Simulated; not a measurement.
Runs of the program on CaMn2P2. It takes space group P-3m1 (No. 164, trigonal). The conventional cell has a = 3.795 Å, b = 3.795 Å, c = 6.782 Å, α = 90.00°, β = 90.00°, γ = 120.00°. Around Mn (site symmetry 3m) lie 4 P at 2.27 to 2.30 Å. Around Ca (site symmetry -3m) lie 6 P at 2.91 Å. P (site symmetry 3m) has 4 Mn at 2.27 to 2.30 Å as nearest neighbours. The cell is a database's computed one.

```csv
task,level,cell,smearing,points for each segment of the path,gap on the mesh (eV),pressure (GPa),moment (μB),relaxed volume (Å³/atom),largest force (eV/Å)
single point,PBE,as given,gaussian 0.012 eV,-,none,-0.5,3.89,-,0.05
band structure,PBEsol,as given,fermi-dirac 0.05 eV,14,none,-5.2,3.74,-,(b)
relaxation of cell and atoms,LDA,relaxed,fermi-dirac 0.05 eV,-,-,0.0,2.26,15.49,-
relaxation of cell and atoms,PBE,relaxed,fermi-dirac 0.05 eV,-,-,0.0,3.84,16.83,0.01
relaxation of cell and atoms,RPBE+D4,relaxed,fermi-dirac 0.05 eV,-,-,0.0,3.78,16.31,-
band structure,RPBE,as given,fermi-dirac 0.05 eV,14,none,(a),4.07,-,0.15
relaxation of cell and atoms,BLYP+D3(BJ),relaxed,fermi-dirac 0.05 eV,-,-,0.0,3.57,16.11,-
relaxation of cell and atoms,PBE+D4,relaxed,fermi-dirac 0.05 eV,-,-,0.0,3.63,16.29,0.01
relaxation of cell and atoms,BLYP,relaxed,fermi-dirac 0.05 eV,-,-,0.0,4.27,17.76,-
relaxation of cell and atoms,revPBE,relaxed,fermi-dirac 0.05 eV,-,-,0.0,4.27,17.34,-
relaxation of cell and atoms,RPBE,relaxed,fermi-dirac 0.05 eV,-,-,0.0,4.41,17.53,-
relaxation of cell and atoms,PBEsol,relaxed,fermi-dirac 0.05 eV,-,-,0.0,3.41,16.10,-
```

Alike in all rows: potentials or basis built-in PAW; spin collinear, ferromagnetic start; k mesh 8 × 8 × 4; cutoff (eV) 420.

**Question.** Fill in the values left out.

**Answer.** (a) 3.0; (b) 0.32.

Caveats: only a ferromagnetic start was run, and an antiferromagnetic order may lie lower in energy; the PAW data sets come from PBE, with cores solved anew for the run's functional, which leaves a small shift of forces and pressure (some runs); the plane-wave basis is chosen anew once the cell has moved, so the energies of steps on either side of that aren't comparable (some runs).

A gap of «none» marks a metal or a gap under the smearing width.

Time and hardware: 12 timed runs behind this (inputs of 5 atoms) needed 18 s to 1.8 min of wall time each (median 74 s), on 2 threads of Intel Xeon at 2.5 GHz (Skylake/Cascade Lake). Of these: PBE single point, 18 s; PBEsol band structure, 45 s; RPBE cell relaxation, 68 s; PBEsol cell relaxation, 83 s; RPBE+D4 cell relaxation, 1.7 min; BLYP+D3(BJ) cell relaxation, 1.8 min. Launch command: `dft run input.yaml --threads 2 --pin off --max-ram 5632MiB --backend cpu --events-out ev --progress --plain --runs-dir out`. The times give a sense of scale, and aren't a controlled comparison. The hosts were shared, and the program was a development build.
